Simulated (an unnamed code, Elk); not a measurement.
## RbH (Fm-3m): two all-electron programs compared

```xyz
2
Lattice="0.0000 3.0185 3.0185 3.0185 0.0000 3.0185 3.0185 3.0185 0.0000" Properties=species:S:1:pos:R:3 pbc="T T T"
Rb    0.0000    0.0000    0.0000
H     3.0185    3.0185    3.0185
```

Cell and positions are as listed in the database, not relaxed. Both programs use PBEsol, scalar-relativistic bands, a 8×8×8 mesh for the density and a 16×16×16 mesh for the levels. Elk 11.2.3 with local patches: APW+lo, RKmax 7.5, extra and conduction local orbitals on the fine mesh. The unnamed code: LAPW with a basis error target of 1 meV/atom.

(1) Elk gives a gap of 2.734 eV and a least direct gap of 2.734 eV on the mesh. What does the unnamed code give?

(2) How do the interband spectra along x compare, as means of ε₂ over windows of 3 eV (independent particles; Gaussian lines of σ = 0.15 eV in the unnamed code, Lorentzian lines of half width 0.19 eV in Elk)?

No band mass at Γ could be compared: the edges lie elsewhere.

Results:

(1) 2.731 and 2.731 eV: differences of -3 and -3 meV.

(2) 

```csv
window (eV),Elk,unnamed code,unnamed code/Elk
3 to 6,2.08,2.29,1.10
6 to 9,1.32,1.33,1.00
9 to 12,0.55,0.51,0.93
12 to 15,0.90,0.90,0.99
15 to 18,1.39,1.43,1.03
```

Lorentzian tails move some weight between windows, most of all next to a gap or a strong peak.

Known limits: no spin-orbit coupling on heavy atoms; semilocal gaps are low, and what follows the gap (onsets, screening, light masses) shifts with it.

Timing (inputs of 2 atoms): wall time, on one thread of Arm Neoverse V1: PBEsol band structure in the unnamed code, 39 s. Time covers all that its run computed. The hosts were shared, and the unnamed code was a development build.
